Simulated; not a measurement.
# In2Pt (Damiaoite) (Fm-3m): settings compared, part 2 of 2

### Step 5. Relaxation of cell and atoms, BLYP

The input, input.yaml:

```yaml
crystal:
  lattice:
    - [0.0, 3.182, 3.182]
    - [3.182, 0.0, 3.182]
    - [3.182, 3.182, 0.0]
  atoms:
    - { symbol: Pt, position: [0.0, 0.0, 0.0] }
    - { symbol: In, position: [0.75, 0.75, 0.75] }
    - { symbol: In, position: [0.25, 0.25, 0.25] }
hamiltonian:
  xc: blyp
  pseudopotentials: { kind: paw }
kpoints:
  mp_grid: { grid: [7, 7, 7] }
scf:
  occupations: { method: fermi_dirac, width: 0.05 }
output:
  forces: true
  stress: true
  eigenvalues: true
  write_density: true
  write_potential: true
  elf: true
  volumetric_format: npy
relax:
  f_tol: 0.01
  max_steps: 40
  cell: { stress_tol: 0.05 }
```

Potentials or basis: built-in PAW.

Launch:

```
> dft run input.yaml --threads 2 --pin off --max-ram 5632MiB --backend cpu --events-out ev --progress --plain --runs-dir out
```

Log:

```text
Warning: RAYON_NUM_THREADS=2 ignored (pool sized by the plan → 2); use --threads N
Engine: dft, aarch64-unknown-linux-gnu
Pseudopotentials: kind: paw
Pseudopotential: Pt, paw, valence charge 18, recommended cutoff 420 eV (normal), Pt.paw
Pseudopotential: In, paw, valence charge 13, recommended cutoff 420 eV (normal), In.paw
Functional definition: BLYP
  parameter beta = 0.0042
  parameter a = 0.04918
  parameter b = 0.132
  parameter c = 0.2533
  parameter d = 0.349
  exchange = b88_x(beta = beta)
  correlation = lyp_c(a = a, b = b, c = c, d = d)
Crystal: 3 atoms, lattice volume = 64.436 Å³
Basis set: ecut = 420 eV, 1243 PW (Γ), exchange–correlation on 64×64×64 points (8 copies of the dense FFT grid, shifted against one another)
Bands: 27, of which v1, the nominal top of the filled ones, is band 22 counted from 1 (21 counted from 0)
Symmetry: 48 space group operations
Space group: Fm-3m (ITA 225), of the structure as read, at distance tolerance 4.0e-5 Å
k-points: 20 of 343
Non-local potential: Pt, projectors of the file, l = 0: 3, l = 1: 2, l = 2: 2, l = 3: 1
Non-local potential: In, projectors of the file, l = 0: 2, l = 1: 2, l = 2: 2, l = 3: 2
PAW form: soft (Blöchl's): semilocal exchange-correlation on the pseudo side does not see the compensation charge
PAW frozen core: Pt, regenerated for the run's functional, and the local potential with it (the file was generated under x = pbe(κ = 0.804, μ = 0.2195149727645171), c = pbe(β = 0.06672455060314922))
PAW frozen core: In, regenerated for the run's functional, and the local potential with it (the file was generated under x = pbe(κ = 0.804, μ = 0.2195149727645171), c = pbe(β = 0.06672455060314922))
PAW one-centre angular grid: Pt, 590 points (default); XC on 64 Gauss nodes
PAW one-centre angular grid: In, 590 points (default); XC on 64 Gauss nodes
Initial density: superposition of atomic densities (neutral atoms: chi_scale 0, normalization atom), corrected by the library's trained network
Initial wavefunctions: pseudopotential atomic-orbital guess
Functional: x = b88, c = lyp
SCF iter   1: F=—  HF=-23777.899710 eV  |F-HF|=—  |Δ(HF+E_count)|=         —  Δρ=6.65e-3  dr2=2.98e-2  ethr=1.77e-3  ⟨swp⟩=6.2  Hψ=2254  notcnv=0
preconditioner: auto → LDOS  [insulator: Δε(μ)=0.218 eV  Ē_g=14.212 eV  σ=0.050 eV  W_gap=0.72  n_scr=14 (ndim 8)  ℏωp=27.8 eV  f_vac=0.035  D(μ)=1.34/eV (n_scr^D=8)  ε∞_Penn≈4.8  β→1.0]
SCF iter   2: F=—  HF=-23777.896379 eV  |F-HF|=—  |Δ(HF+E_count)|=   3.33e-3  Δρ=2.49e-3  dr2=3.66e-3  ethr=6.78e-5  ⟨swp⟩=2.1  Hψ=924  notcnv=0  defer=10
SCF iter   3: F=—  HF=-23777.896050 eV  |F-HF|=—  |Δ(HF+E_count)|=   3.29e-4  Δρ=1.24e-3  dr2=1.13e-3  ethr=8.31e-6  ⟨swp⟩=2.0  Hψ=995  notcnv=0  defer=10
SCF iter   4: F=—  HF=-23777.895854 eV  |F-HF|=—  |Δ(HF+E_count)|=   1.97e-4  Δρ=4.63e-4  dr2=1.55e-4  ethr=2.56e-6  ⟨swp⟩=2.5  Hψ=721  notcnv=0  defer=10
SCF iter   5: F=—  HF=-23777.895827 eV  |F-HF|=—  |Δ(HF+E_count)|=   2.74e-5  Δρ=1.07e-4  dr2=7.48e-6  ethr=3.53e-7  ⟨swp⟩=2.0  Hψ=627  notcnv=0  defer=10
SCF iter   6: F=—  HF=-23777.895818 eV  |F-HF|=—  |Δ(HF+E_count)|=   8.83e-6  Δρ=1.13e-5  dr2=1.02e-7  ethr=1.70e-8  ⟨swp⟩=3.0  Hψ=968  notcnv=0  defer=10
SCF iter   7: F=-23777.895818 eV  HF=-23777.895818 eV  |F-HF|=1.49e-10  |Δ(HF+E_count)|=   2.00e-8  Δρ=1.05e-6  dr2=8.10e-10  ethr=2.27e-10  ⟨swp⟩=9.7  Hψ=3335  notcnv=0
SCF 1 converged in 7 iterations: F = -23777.895818 eV  dr2 = 8.10e-10
relax step   1: F+E_penalty+E_count = -23777.89581765 eV  Δ(F+E_penalty+E_count) = +0.000e0 eV  max|allowed force component| = 4.318e-17 eV/Å  Δτ_max = 0.0000 Å  P = +11.602 GPa  Ω = 64.436 Å³  (7 SCF iters, dr2 threshold 1.00e-7 eV, accepted)
[... 34 lines left out ...]
Initial wavefunctions: pseudopotential atomic-orbital guess (no wavefunctions were taken with the density)
iter 1 solved again at ethr=2.52e-8 eV; its pass at ethr=3.10e-3 eV (dr2=1.11e-5 eV) is discarded
SCF iter   1: F=—  HF=-23778.159607 eV  |F-HF|=—  |Δ(HF+E_count)|=         —  Δρ=2.11e-4  dr2=3.51e-6  ethr=2.52e-8  ⟨swp⟩=3.8  Hψ=3800  notcnv=0
preconditioner: auto → LDOS  [metal: Δε(μ)=0.077 eV  Ē_g=13.474 eV  σ=0.050 eV  W_gap=0.35  n_scr=14 (ndim 8)  ℏωp=26.1 eV  f_vac=0.054  D(μ)=1.50/eV (n_scr^D=14)  β→1.0]
SCF iter   2: F=—  HF=-23778.159903 eV  |F-HF|=—  |Δ(HF+E_count)|=   2.96e-4  Δρ=5.38e-5  dr2=1.44e-6  ethr=7.97e-9  ⟨swp⟩=2.0  Hψ=976  notcnv=0
SCF iter   3: F=—  HF=-23778.159902 eV  |F-HF|=—  |Δ(HF+E_count)|=   9.99e-7  Δρ=1.57e-5  dr2=1.10e-7  ethr=3.27e-9  ⟨swp⟩=2.0  Hψ=887  notcnv=0
SCF iter   4: F=—  HF=-23778.159902 eV  |F-HF|=—  |Δ(HF+E_count)|=   2.78e-7  Δρ=2.56e-6  dr2=2.79e-9  ethr=2.49e-10  ⟨swp⟩=2.0  Hψ=790  notcnv=0
SCF iter   5: F=—  HF=-23778.159902 eV  |F-HF|=—  |Δ(HF+E_count)|=   1.09e-8  Δρ=3.67e-7  dr2=7.08e-11  ethr=6.34e-12  ⟨swp⟩=2.0  Hψ=895  notcnv=0
SCF iter   6: F=-23778.159902 eV  HF=-23778.159902 eV  |F-HF|=2.18e-11  |Δ(HF+E_count)|=  1.13e-10  Δρ=1.71e-7  dr2=2.76e-11  ethr=1.00e-12  ⟨swp⟩=6.0  Hψ=2418  notcnv=0
SCF 5 converged in 6 iterations: F = -23778.159902 eV  dr2 = 2.76e-11
relax step   5: F+E_penalty+E_count = -23778.15990207 eV  Δ(F+E_penalty+E_count) = -2.008e-3 eV  max|allowed force component| = 1.249e-16 eV/Å  Δτ_max = 0.0000 Å  P = +0.008 GPa  Ω = 73.040 Å³  stress off target by 7.76e-3 GPa  SCF on the basis re-selected at this cell (its energy is not comparable with the rows above)  (6 SCF iters)
basis re-selected at this cell: Δ(F+E_penalty+E_count) = -2.008e-3 eV, ΔP = -0.013 GPa vs the last step (what re-selecting the basis moved, of the pressure what is left beyond the Pulay correction that the steps carried, after the strain that the cell walked since its last selection, with what the two solves' SCF thresholds leave and, on support functions, any second-order correction that the steps lacked; it is no measure of the basis error at this ecutwfc). This SCF's stress stands 7.76e-3 GPa from its target on what of the cell is left free (relax.cell.stress_tol is 5.00e-2 GPa) and its largest allowed force component is 1.25e-16 eV/Å (relax.f_tol is 1.00e-2 eV/Å): within both
SCF converged after 6 iterations
Free energy (F): -23778.159902 eV
Harris-Foulkes:  -23778.159902 eV  (|F-HF|=2.18e-11)
Internal energy: -23778.146997 eV  (E = F + TS)
E sigma→0 (E₀):  -23778.153450 eV
Entropy (-TS):   -0.012905 eV (-4.302 meV/atom)
Fermi energy:    12.017177 eV
--- Per-component energies (eV) ---
  E_band       = -324.012617
  E_kinetic    = 1124.251910
  E_local      = -4622.848580  (includes V_loc(G=0)·N_el)
  E_nonlocal   = 928.323269
  E_hartree    = 1813.021643
  E_xc         = -684.664689
  E_vxc        = -492.625363  (∫ρ·V_xc dr)
  E_paw        = -17828.587399  (= ΣΔE_a)
  E_vpaw       = -887.157632  (= ΣTr[D̂ρ^β])
  E_aug_tail   = 0.000243  (compensation charges beyond the density's cutoff)
  E_ewald      = -4507.404594
  E_core_change = -0.238800  (= ΣΔE_core)
  E_smearing   = -0.012905  (= −TS)
  E_closure    = 0.000000  (closes the sum)
  Σ components = -23778.159902   (vs F -23778.159902, Δ=0.00e0)
--- Forces (eV/Å), atoms counted from 1 ---
  atom   1  Pt    -0.00000000     0.00000000    -0.00000000
  atom   2  In    -0.00000000    -0.00000000    -0.00000000
  atom   3  In     0.00000000     0.00000000     0.00000000
  max |Σ_I F_I| component: 3.70e-17 eV/Å
--- Stress (GPa, compression-positive) ---
        0.007760       0.000000       0.000000
        0.000000       0.007760       0.000000
        0.000000       0.000000       0.007760
  P = ⅓ Tr σ = 0.0078 GPa (0.078 kbar)
--- Band table (eV; the first three rows and the last of 20) ---
  k-point 0: bands = ["-86.0331", "-40.2281", "-40.2281", "-40.2281", "-2.6599", "-2.6599", "-2.5252", "-2.5252", "-2.5252", "-2.3005", "-2.3005", "-2.3005", "-2.1404", "-2.1404", "2.9412", "8.3350", "8.3350", "8.3350", "9.4768", "9.4768", "11.9997", "15.9610", "15.9610", "15.9610", "16.4070", "16.4070", "16.4070"]
  k-point 1: bands = ["-86.0331", "-40.2282", "-40.2281", "-40.2281", "-2.6349", "-2.6349", "-2.5231", "-2.5135", "-2.5135", "-2.3106", "-2.3106", "-2.3065", "-2.1677", "-2.1677", "3.1725", "7.9961", "8.4160", "8.4160", "9.4432", "9.4432", "12.0766", "13.9115", "15.0985", "15.0985", "16.4600", "16.8274", "16.8274"]
  k-point 2: bands = ["-86.0331", "-40.2283", "-40.2281", "-40.2281", "-2.5650", "-2.5650", "-2.5060", "-2.4807", "-2.4807", "-2.3395", "-2.3395", "-2.3335", "-2.2426", "-2.2426", "3.8396", "7.2898", "8.5823", "8.5823", "9.4126", "9.4126", "10.7152", "13.7588", "14.1549", "14.1549", "15.8405", "16.6372", "16.6372"]
  k-point 19: bands = ["-86.0331", "-40.2284", "-40.2283", "-40.2282", "-2.5410", "-2.5322", "-2.5158", "-2.4630", "-2.4056", "-2.3963", "-2.3659", "-2.3276", "-2.2960", "-2.2639", "6.3120", "6.5088", "7.9060", "8.5565", "9.2159", "9.4097", "9.7523", "9.9973", "11.4243", "15.1284", "16.8411", "17.7063", "19.1109"]
--- Relaxed structure (4 steps of the walk, 4 accepted, 1 SCFs on fresh bases) ---
  F+E_penalty+E_count = -23778.15990207 eV   max|allowed force component| = 1.249e-16 eV/Å   (the final SCF, on the basis selected at the relaxed cell)
  cell:  # Å, volume = 73.0404 Å³
    - [4.127251346645427e-33, 3.3177553111740328, 3.3177553111740328]
    - [3.3177553111740328, 1.0190744065791178e-33, 3.3177553111740328]
    - [3.3177553111740328, 3.3177553111740328, 1.7105694144590052e-49]
  atoms:
    - { symbol: Pt, position: [-1.6485916274645652e-33, 3.144292642528025e-33, 5.828757573807093e-34] }
    - { symbol: In, position: [0.7499999999999999, 0.7499999999999999, 0.7499999999999999] }
    - { symbol: In, position: [0.25, 0.25, 0.25] }
```

It took 5.8 s on 2 threads of Arm Neoverse V2, shared host; peak memory 0.37 GiB.

What came out:

```
Free energy                            : -23778.1599 eV
Relaxed volume                         : 24.35 Å³/atom
Relaxed cell                           : a = 4.692 Å, b = 4.692 Å, c = 4.692 Å, α = 60.00°, β = 60.00°, γ = 60.00°
Space group after relaxing (to 0.05 Å) : Fm-3m (No. 225)
Energy gained by relaxing              : 88.0 meV/atom
Ionic steps                            : 5
Pressure after relaxing                : 0.0 GPa
Band gap on the k mesh                 : none (metal or under the smearing width)
```

Step by step:
```csv
step,energy change (eV),largest force (eV/Å),volume (Å³)
1,0.0000,0.0000,64.44
2,-0.2581,0.0000,74.33
3,-0.2615,0.0000,73.51
4,-0.2621,0.0000,73.04
5,-0.2641,0.0000,73.04
```

Final structure:
```
Pt In
1.0
     0.00000    3.31776    3.31776
     3.31776    0.00000    3.31776
     3.31776    3.31776    0.00000
Pt In
1 2
Direct
  0.00000 0.00000 0.00000
  0.75000 0.75000 0.75000
  0.25000 0.25000 0.25000
```

Levels at points of the mesh, in eV from the Fermi level:
```
           k point  band 20  band 21  band 22  band 23  band 24  band 25
(0.00, 0.00, 0.00)    -2.54    -0.02     3.94     3.94     3.94     4.39
```

Caveat: the plane-wave basis is chosen anew once the cell has moved, so the energies of steps on either side of that aren't comparable; the volume moved by +13 % from the deposited cell, more than functionals usually miss; the PAW data sets come from PBE, with cores solved anew for the run's functional, which leaves a small shift of forces and pressure.

### Step 6. The runs side by side

```csv
level,gap on the mesh (eV),pressure (GPa),relaxed volume (Å³/atom)
RPBE+D3(BJ),none,0.0,19.22
RPBE+D4,none,0.0,21.87
revPBE+D3(BJ),none,0.0,21.63
BLYP,none,0.0,24.35
```

Alike in all rows: task relaxation of cell and atoms; potentials or basis built-in PAW; no spin polarisation; cell relaxed; k mesh 7 × 7 × 7; cutoff (eV) 420; smearing fermi-dirac 0.05 eV.

Caveats: the plane-wave basis is chosen anew once the cell has moved, so the energies of steps on either side of that aren't comparable; the PAW data sets come from PBE, with cores solved anew for the run's functional, which leaves a small shift of forces and pressure; pairwise dispersion overbinds metals, which lowers pressure and volume (some runs); the volume moved by -11 % from the deposited cell, more than functionals usually miss (some runs); the volume moved by +13 % from the deposited cell, more than functionals usually miss (some runs).

Total energies depend on the potentials used, so only differences within one code and one set of settings carry meaning.
